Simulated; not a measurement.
NaCNS (Pnma) from a database of computed structures, relaxed with r2SCAN. It is orthorhombic, Pnma (No. 62); conventional cell a = 13.344 Å, b = 4.019 Å, c = 5.611 Å, 18.81 Å³ an atom. Around Na lie 3 N at 2.42–2.54 Å and 3 S at 2.93–2.96 Å; around C lie 1 N at 1.18 Å and 1 S at 1.63 Å; around S lie 1 C at 1.63 Å and 3 Na at 2.93–2.96 Å; around N lie 1 C at 1.18 Å and 3 Na at 2.42–2.54 Å.

```cif
data_structure
_symmetry_space_group_name_H-M 'P 1'
_symmetry_Int_Tables_number 1
_cell_length_a 13.3441
_cell_length_b 4.0189
_cell_length_c 5.6108
_cell_angle_alpha 90.000
_cell_angle_beta 90.000
_cell_angle_gamma 90.000
_cell_volume 300.89
loop_
_atom_site_label
_atom_site_type_symbol
_atom_site_fract_x
_atom_site_fract_y
_atom_site_fract_z
_atom_site_occupancy
Na1 Na 0.89537 0.25000 0.55877 1
Na2 Na 0.60463 0.75000 0.05877 1
Na3 Na 0.10463 0.75000 0.44123 1
Na4 Na 0.39537 0.25000 0.94123 1
C1 C 0.11545 0.25000 0.87635 1
C2 C 0.38455 0.75000 0.37635 1
C3 C 0.61545 0.25000 0.62365 1
C4 C 0.88455 0.75000 0.12365 1
S1 S 0.18544 0.25000 0.11409 1
S2 S 0.81456 0.75000 0.88591 1
S3 S 0.31456 0.75000 0.61409 1
S4 S 0.68544 0.25000 0.38591 1
N1 N 0.93400 0.75000 0.29769 1
N2 N 0.56600 0.25000 0.79769 1
N3 N 0.06600 0.25000 0.70231 1
N4 N 0.43400 0.75000 0.20231 1
```

3 runs of the program on this cell differ in the functional (and in the settings that go with it). Levels are in eV from each run's valence top; v1 is the last filled band, c1 the first empty one.

Run A, mean stress 0.0 GPa (compression positive):
```tsv
point	v4	v3	v2	v1	c1	c2
Γ	-0.34	-0.31	-0.04	0.00	6.18	6.80
X	-0.33	-0.33	-0.02	-0.02	6.42	6.42
S	-0.92	-0.92	-0.92	-0.92	6.22	6.22
Y	-0.97	-0.97	-0.89	-0.89	6.13	6.13
```

Run B, mean stress +0.1 GPa (compression positive):
```tsv
point	v4	v3	v2	v1	c1	c2
Γ	-0.33	-0.31	-0.04	0.00	5.44	6.05
X	-0.32	-0.32	-0.02	-0.02	5.68	5.68
S	-0.91	-0.91	-0.91	-0.91	5.47	5.47
Y	-0.96	-0.96	-0.87	-0.87	5.38	5.38
```

Run C, mean stress 0.0 GPa (compression positive):
```tsv
point	v4	v3	v2	v1	c1	c2
Γ	-0.30	-0.28	-0.04	0.00	4.84	5.22
X	-0.29	-0.29	-0.02	-0.02	5.05	5.05
S	-0.85	-0.85	-0.85	-0.85	4.69	4.69
Y	-0.89	-0.89	-0.83	-0.83	4.62	4.62
```

**Question.** Match the runs to r2SCAN, HSE06, PBE0.

**Answer.** A is PBE0, B is HSE06, C is r2SCAN. In order of the gap: r2SCAN 4.58, HSE06 5.34, PBE0 6.09 eV.

(Simulation; spin polarisation is off.)

The stress of a hybrid is loosely converged in these runs.

The meshes of the hybrids are coarse, so their gaps aren't converged to the digits shown.

Wall times with 16 atoms in the input: r2SCAN single point, 21 s; PBE band structure, 48 s; PBE relaxation, 50 s; r2SCAN relaxation, 74 s; HSE06 single point, 2.9 min; PBE0 single point, 3.1 min. They ran on one NVIDIA H100 GPU, with 2 threads of AMD EPYC 7R13 (Zen 3). This isn't a like-for-like benchmark. The hosts were shared, so the times are rough. The program was a development build.
